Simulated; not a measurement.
## KNiF3: energy against volume and a worked fit

```
Ni K F
1.0
     4.00000    0.00000    0.00000
     0.00000    4.00000    0.00000
     0.00000    0.00000    4.00000
Ni K F
1 1 3
Direct
  0.50000 0.50000 0.50000
  0.00000 0.00000 0.00000
  0.50000 0.00000 0.50000
  0.00000 0.50000 0.50000
  0.50000 0.50000 0.00000
```

The cell was scaled at fixed shape and fractions and run with an electronic-structure code, all-electron LAPW, scalar-relativistic; PBEsol, k mesh 7 × 7 × 7 on the cell of 5 atoms, fermi-dirac occupations of 0.05 eV, collinear spin, ferromagnetic start, no spin-orbit coupling. Energies are those that the program minimises, any entropy of the smearing included. The magnetic state is the one that the start led to, which needn't be the lowest.

```tsv
V (Å³/atom)	energy over the lowest row (meV/atom)
12.0320	14.282
12.2880	6.202
12.5440	?
12.8000	0.000
13.0560	1.177
13.3120	4.797
13.5680	10.589
```

Problem. Fit the third-order Birch-Murnaghan form, give V0, B0 and B′, and predict the energy left open.

Solution. With y = (V0/V)^(2/3), E = E0 + (9 V0 B0/16) [(y - 1)³ B′ + (y - 1)² (6 - 4y)]. Least squares through the rows shown give V0 = 12.8133 Å³/atom, E0 = -0.002 meV, B0 = 85.18 GPa (1 eV/Å³ = 160.218 GPa) and B′ = 4.74, with a largest miss of 0.003 meV. At V = 12.5440 the form with these constants gives 1.565 meV; the run gave 1.565 meV an atom.

Cost: the PBEsol equation of state behind this (5 atoms in its input) took 3.7 min of wall time on 4 threads of Intel Xeon at 2.5 GHz (Skylake/Cascade Lake). The host was shared, so the time is rough. The program was a development build.
